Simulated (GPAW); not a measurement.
The system is Hf.

```xyz
1
Lattice="0.0000 2.2200 2.2200 2.2200 0.0000 2.2200 2.2200 2.2200 0.0000" Properties=species:S:1:pos:R:3 pbc="T T T"
Hf    0.0000    0.0000    0.0000
```

This isn't the form of Hf at room conditions, which is hcp.

- Program: GPAW 26.7.0
- Task: relaxation of cell and atoms
- Functional: PBEsol
- Dispersion: D3(BJ)+ATM
- Potentials or basis: PAW data sets generated in the run's folder for this functional
- Cutoff: 600 eV
- Basis: pw
- k mesh: 10 × 10 × 10
- Occupations: fermi-dirac, width 0.05 eV
- Spin: no spin polarisation

At the start: pressure -4.6 GPa; volume 21.88 Å³/atom.

Where does the relaxation end?

Over 3 steps the energy falls by 13.5 meV/atom and the volume is 20.98 Å³/atom (-4.1 %); space group Fm-3m (No. 225, to 0.05 Å).

Step by step:
| step | energy change (eV) | largest force (eV/Å) | pressure (GPa) | volume (Å³) |
| --- | --- | --- | --- | --- |
| 1 | 0.0000 | 0.0000 | -4.57 | 21.88 |
| 2 | -0.0118 | 0.0000 | -1.71 | 21.30 |
| 3 | -0.0135 | 0.0000 | 0.07 | 20.98 |

Final structure:
```
Hf
1.0
     0.00000    2.18911    2.18911
     2.18911    0.00000    2.18911
     2.18911    2.18911    0.00000
Hf
1
Direct
  0.00000 0.00000 0.00000
```

Caveat: the real-space grid changes only in steps as the cell moves; pairwise dispersion overbinds metals, which lowers pressure and volume.

Time and hardware: the GPAW run behind this took 28 s of wall time on one thread of Arm Neoverse V2. The host was shared with other jobs.
